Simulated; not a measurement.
BRh: the effect of exact exchange

BRh:

```xyz
4
Lattice="3.3771 0.0000 0.0000 -1.6885 2.9246 0.0000 0.0000 0.0000 4.0957" Properties=species:S:1:pos:R:3 pbc="T T T"
Rh    0.0000    1.9498    1.0239
Rh    1.6885    0.9749    3.0718
B     0.0000    0.0000    2.0478
B     0.0000    0.0000    0.0000
```

The cell comes from a database or a generator and needn't be the stable form of this composition.

Alike in all runs:

```yaml
Program: an electronic-structure code
Task: single point
Functional: HSE06 form with a typed share of exact exchange
Potentials_or_basis: built-in PAW
Cutoff: "420 eV (not typed: the program's choice for these potentials)"
k_mesh: 5 × 5 × 4
Occupations: fermi-dirac, width 0.05 eV
Spin: no spin polarisation
```

Problem. One run gave: pressure -3.6 GPa. Which exact exchange did it use?
A. 0.15
B. 0.25
C. 0.05
D. 0.1
E. 0.2

Solution. E.

| exact exchange | pressure (GPa) |
| --- | --- |
| 0.05 | 1.8 |
| 0.1 | 0.0 |
| 0.15 | -1.8 |
| 0.2 | -3.6 |
| 0.25 | -5.4 |
| 0.3 | -7.1 |

Caveats: all runs use coarse meshes; the PAW data sets come from PBE, with cores solved anew for the run's functional, which leaves a small shift of forces and pressure; the thresholds are loose for stress.

Cost: 6 timed runs behind this (inputs of 4 atoms) needed 17 to 21 s of wall time each (median 19 s), on 2 threads of Intel Xeon at 2.7 GHz. Launch command: `dft run input.yaml --threads 2 --pin off --max-ram 5632MiB --backend cpu --events-out ev --progress --plain --runs-dir out`. The hosts were shared with other jobs. The program was a development build.
